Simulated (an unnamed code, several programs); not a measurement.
Cu3NbTe4 (P-43m) from a database structure, relaxed with PBE in the unnamed code (plane waves, PAW): it is cubic, P-43m (No. 215); conventional cell a = 6.010 Å, 27.14 Å³ an atom. Nb is surrounded by 4 Te at 2.67 Å; Cu is surrounded by 4 Te at 2.62 Å; Te is surrounded by 3 Cu at 2.62 Å and 1 Nb at 2.67 Å. The cell was then scaled with its shape and fractional coordinates held, which makes it stiffer than a relaxed compression. No spin polarisation and no zero-point or thermal motion.

```csv
V (Å³/atom),E (meV/atom)
25.508,21.06
27.136,0.00
27.950,4.72
28.764,17.51
```

Problem. Pass a cubic E = c₀ + c₁u + c₂u² + c₃u³, with u = V − 27.339 Å³, through these points.

Solution. c₀ = 0.34, c₁ = +3.092, c₂ = 6.980, c₃ = -0.4859 (meV and Å³).

Problem. Where is the minimum, and what bulk modulus follows?

Solution. dE/du = 0 at u = -0.217, so V₀ = 27.12 Å³. B = V₀ d²E/dV² = 27.12 × (2c₂ + 6c₃u) = 27.12 × 14.592 = 396 meV/Å³, and 1 meV/Å³ is 0.16022 GPa: 63 GPa. A third-order Birch-Murnaghan fit to all five points gives 27.12 Å³ and 63 GPa.

Problem. Predict the energy and the pressure at the withheld volume, 26.322 Å³.

Solution. With u = -1.017: E ≈ 4.93 meV and P = −dE/dV ≈ +2.02 GPa. The run gives 4.86 meV and, from its stress, +2.01 GPa.

Run times: 5 of the runs behind this (PBE single point; inputs of 8 atoms) needed 7.1 to 8.3 s of wall time each (median 7.8 s), on 2 threads of Arm Neoverse V2. Launch command: `dft run input.yaml --threads 2 --pin off --max-ram 3686MiB --backend cpu --events-out ev --progress --plain --runs-dir out`. The hosts were shared, and the unnamed code was a development build.
